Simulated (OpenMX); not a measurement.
Runs of OpenMX 3.8.5 on ZrO2. It takes space group P4_2/mnm (No. 136, tetragonal). The conventional cell has a = 4.932 Å, b = 4.932 Å, c = 3.302 Å, α = 90.00°, β = 90.00°, γ = 90.00°. Zr (site symmetry mmm) has 6 O at 2.13 to 2.14 Å as nearest neighbours. Around O (site symmetry m2m) lie 3 Zr at 2.13 to 2.14 Å. Measurements of this composition are mostly on another form, of space group No. 14.

```csv
cell,gap on the mesh (eV),pressure (GPa),largest force (eV/Å)
"P4_2/mnm, 13.38 Å³/atom",3.23,-1.8,(b)
"P4_2/mnm, 12.87 Å³/atom",3.38,6.6,(a)
"P4_2/mnm, 13.9 Å³/atom",3.08,(c),0.10
"P4_2/mnm, 11.84 Å³/atom",3.70,29.3,0.40
"P4_2/mnm, 11.32 Å³/atom",(d),44.5,0.58
```

Alike in all rows: task single point; level PBE; potentials or basis OpenMX 2013 PBE set, Zr7.0-s3p2d2, O6.0-s2p2d1, grid cutoff 400 Ry; no spin polarisation; k mesh 5 × 5 × 7; smearing fermi-dirac 0.05 eV.

Estimate the missing entries.

(a) 0.11; (b) 0.01; (c) -8.6; (d) 3.88.

Caveats: an odd mesh through Γ misses points on the zone boundary, where band edges often lie; the basis of atomic orbitals isn't converged, which shifts pressures, moduli and gaps.

A k mesh can miss the band edges, and the runs leave out spin-orbit coupling on Zr.

Run times: 5 timed runs behind this (PBE single point; inputs of 6 atoms) took 3 to 3.4 min of wall time each (median 3.1 min), on one thread of Arm Neoverse V1. Launch command: `openmx ZrO2.dat -nt 1 > ZrO2.std`. The hosts were shared, so the times are rough.
